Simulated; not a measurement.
**BePd: levels along high-symmetry lines**

```
Be Pd
1.0
     2.81164    0.00000    0.00000
     0.00000    2.81164    0.00000
     0.00000    0.00000    2.81164
Be Pd
1 1
Direct
  0.00000 0.00000 0.00000
  0.50000 0.50000 0.50000
```

Atoms are numbered in the order listed.

Structure from Materials Project entry mp-11274 (possibly hypothetical), not relaxed further.

Spin polarisation is left out, and whether a magnetic state lies lower isn't shown here.

These are results of an electronic-structure code, DFT, r2SCAN, all-electron LAPW, scalar-relativistic, not measurements.

Sampling and basis: a Γ-centred 13×13×13 k mesh, Fermi–Dirac smearing of 0.03 eV, basis error target 0.5 meV/atom, no spin polarisation.

Points in fractions of the reciprocal vectors of this cell: Γ (0, 0, 0), X (0, 0.5, 0), M (0.5, 0.5, 0), R (0.5, 0.5, 0.5). The path joins them by straight lines in the order Γ–X–M–Γ–R–X–R–M; legs that retrace an earlier one aren't tabulated. Energies are in eV from the Fermi level.

(1) Is there a gap?

(2) List the levels between -20 and 5 eV at the symmetry points.

## Answers

(1) none: bands cross the Fermi level, a metal.

(2) 
Γ: -10.28, -5.88 (×2), -2.53 (×3)
X: -7.38, -5.36, -5.07, -4.13 (×2), -2.38, -0.05
M: -7.30, -5.11, -3.59 (×2), -1.97 (×2), -1.42
R: -6.79 (×3), -1.35 (×2)

Timing: the run behind this (2 atoms in its input) took 34 s of wall time on one thread (processor not recorded). Launch command: `dft run input.yaml --threads 1 --pin off --max-ram 2048MiB --backend cpu --events-out ev --progress --plain --runs-dir out`. The program was a development build.
